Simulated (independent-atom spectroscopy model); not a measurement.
Simulated ion backscattering from a thin film (Rutherford cross sections with L'Ecuyer screening, mean atomic weights, no energy loss or resonances); ideal resolution, and atoms about as light as the ion give no peak. Conditions: 1 MeV ⁴He ions, scattering angle 165°.

Q: Every element of the compound shows at least one peak. Which elements are present, and in what ratio?

| energy (keV) | relative intensity |
| --- | --- |
| 556 | 93.2 |
| 734 | 100.0 |

In this model the signal per atom, relative to the largest, is 0.311 for the peak at 556, 1.00 for the peak at 734.

A: Al₃V. Assignments: 556 Al, 734 V. Intensity over signal per atom gives Al 93.2/0.311 ≈ 300, V 100.0/1.00 ≈ 100, in the ratio 3 : 1.
